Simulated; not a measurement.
Density of states of In₂Te₃ (R-3m, a = 4.342 Å, b = 4.342 Å, c = 29.324 Å, α = 90.00°, β = 90.00°, γ = 120.00°), in states per eV and primitive cell, averaged over bins of 0.3 eV. Computed with DFT PBE, scalar-relativistic, plane waves, PAW.

Cutoff 420 eV; k points 9×9×9 on the computed 5-atom cell (Γ-centred); Gaussian smearing, width 0.10 eV; no spin polarisation.

The cell is relaxed at this level. The states (both spins) are summed by tetrahedra on a 14×14×14 mesh at the self-consistent density. Energies are bin centres; the table starts no lower than −8 eV and ends at 6 eV, or lower where the solved bands end.

It is a metal at this level.

```csv
E − E_F (eV),total,Te 5p,In 5p,In 5s,Te 5s
-5.90,1.24,0.58,0.02,0.61,0.03
-5.60,2.67,1.19,0.05,1.33,0.09
-5.30,4.68,2.01,0.13,2.22,0.30
-5.00,2.08,0.86,0.05,0.95,0.21
-4.70,0.93,0.38,0.01,0.41,0.13
-4.40,0.66,0.28,0.01,0.26,0.10
-4.10,1.55,0.86,0.34,0.22,0.12
-3.80,2.38,1.45,0.70,0.13,0.09
-3.50,1.91,1.23,0.52,0.09,0.06
-3.20,2.17,1.48,0.55,0.08,0.05
-2.90,3.25,2.32,0.76,0.09,0.06
-2.60,3.80,2.77,0.84,0.09,0.07
-2.30,4.34,3.22,0.90,0.10,0.08
-2.00,4.34,3.25,0.84,0.10,0.10
-1.70,4.18,3.21,0.75,0.10,0.08
-1.40,4.25,3.28,0.73,0.11,0.08
-1.10,4.30,3.47,0.58,0.11,0.08
-0.80,4.50,3.82,0.44,0.11,0.07
-0.50,4.42,3.89,0.32,0.10,0.05
-0.20,2.13,1.83,0.15,0.09,0.03
0.10,1.28,0.91,0.15,0.16,0.03
0.40,1.23,0.67,0.19,0.30,0.03
0.70,1.99,1.07,0.26,0.58,0.03
1.00,1.46,0.77,0.18,0.45,0.02
1.30,1.84,0.91,0.19,0.63,0.04
1.60,3.56,1.81,0.26,1.28,0.07
1.90,2.04,1.05,0.15,0.72,0.04
2.20,0.14,0.07,0.01,0.05,0.00
2.50,0.10,0.01,0.06,0.01,0.02
2.80,0.25,0.02,0.15,0.01,0.04
3.10,1.70,0.23,0.95,0.04,0.23
3.40,2.82,0.39,1.79,0.05,0.30
3.70,4.18,0.67,2.58,0.04,0.30
4.00,4.53,0.81,2.64,0.06,0.25
4.30,3.88,0.74,2.05,0.07,0.15
4.60,4.70,0.84,2.07,0.08,0.12
4.90,4.66,0.82,1.91,0.07,0.09
5.20,4.41,0.82,1.77,0.06,0.07
5.50,4.06,0.74,1.57,0.03,0.05
5.80,4.34,0.77,1.59,0.03,0.05
```

The columns after the total are the main Löwdin projections on the occupied valence shells of the potentials; 1 other is left out. The rest of the total lies in those, in shells that are empty in the free atom, which aren't projected, and between the atoms.

Spin-orbit coupling is left out, which matters for the bands of heavy elements.

Whether In2Te3 exists in this form wasn't checked. Closed-shell ions balance this formula, so the missing gap can be the error of a semilocal functional.

Cost: 1 run of about 1.4 core-minutes, on AMD EPYC 9R45 (Zen 5) (shared hosts).